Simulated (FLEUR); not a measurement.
## TaRu: relaxation of the atoms with LDA

TaRu:

```
CELL_PARAMETERS angstrom
3.05300 0.00000 0.00000
0.00000 3.05300 0.00000
0.00000 0.00000 3.38900
ATOMIC_POSITIONS crystal
Ta 0.50000 0.50000 0.50000
Ru 0.00000 0.00000 0.00000
```

```json
{"Program": "FLEUR MaX-R8.1 (later development tree)", "Task": "relaxation of the atoms", "Functional": "LDA", "Potentials or basis": "all-electron", "Basis": "FLAPW", "Kmax": "4.2 1/bohr", "k mesh": "5 × 5 × 4", "Occupations": "fermi-dirac, width 0.05 eV", "Spin": "collinear spin, ferromagnetic start", "Starting moments": "[0.0, 1.0] μB", "inpgen profile": "fast", "Gmax": "13 1/bohr", "Muffin-tin radii": "Ta 2.46, Ru 2.34 bohr", "lmax": "Ta 7, Ru 7", "Local orbitals a species": "Ta 4, Ru 5", "Max iterations": "80", "Mixing factor": "0.05", "Mixer": "Anderson", "Mixer history": "15", "Density convergence": "1e-05 me/bohr^3"}
```

```yaml
Band_gap_on_the_k_mesh: none (metal or under the smearing width)
Net_moment: 0.00 μB per cell
Valence_electrons_inside_the_program's_atomic_spheres: Ta 24.70; Ru 14.26 (radii Ta 2.46, Ru 2.34 bohr)
```

Final structure:
```xyz
2
Lattice="3.0530 0.0000 0.0000 0.0000 3.0530 0.0000 0.0000 0.0000 3.3890" Properties=species:S:1:pos:R:3 pbc="T T T"
Ta    1.5265    1.5265    1.6945
Ru    0.0000    0.0000    0.0000
```

Levels at points of the mesh, in eV from the Fermi level:
Spin up:
| k point | band 18 | band 19 | band 20 | band 21 | band 22 | band 23 | band 24 | band 25 |
| --- | --- | --- | --- | --- | --- | --- | --- | --- |
| (0.00, 0.00, 0.00) | -5.56 | -2.27 | -2.27 | -1.42 | 0.48 | 1.84 | 4.34 | 4.48 |
| (0.00, 0.00, 0.50) | -3.79 | -2.49 | -1.69 | -1.69 | -0.72 | 0.16 | 0.82 | 0.82 |
Spin down:
| k point | band 19 | band 20 | band 21 | band 22 | band 23 | band 24 |
| --- | --- | --- | --- | --- | --- | --- |
| (0.00, 0.00, 0.00) | -2.27 | -2.27 | -1.42 | 0.48 | 1.84 | 4.34 |
| (0.00, 0.00, 0.50) | -2.49 | -1.69 | -1.69 | -0.72 | 0.16 | 0.82 |

Core levels (eV from the Fermi level):
```
atom                                                                                                                                                                                                          levels
1 Ta  1s1/2 -67218.1, 2s1/2 -11538.7, 2p1/2 -11030.2, 2p3/2 -9761.3, 3s1/2 -2639.2, 3p1/2 -2412.8, 3p3/2 -2139.7, 4s1/2 -533.7, 3d3/2 -1756.5, 3d5/2 -1697.0, 4p1/2 -440.4, 4p3/2 -377.3, 4d3/2 -223.8, 4d5/2 -212.2
2 Ru                                                                               1s1/2 -21893.6, 2s1/2 -3145.1, 2p1/2 -2907.7, 2p3/2 -2777.0, 3s1/2 -550.4, 3p1/2 -458.2, 3p3/2 -436.0, 3d3/2 -272.3, 3d5/2 -268.0
```

It took 65 s on 1 thread of Arm Neoverse V1, on a shared host, peak memory 0.09 GiB.

Caveat: the k mesh is coarse (spacing up to 0.46 Å⁻¹), so the values aren't converged; the relaxation stopped at its first step, so nothing moved. The run has no spin-orbit coupling, so splittings on Ta are missing.
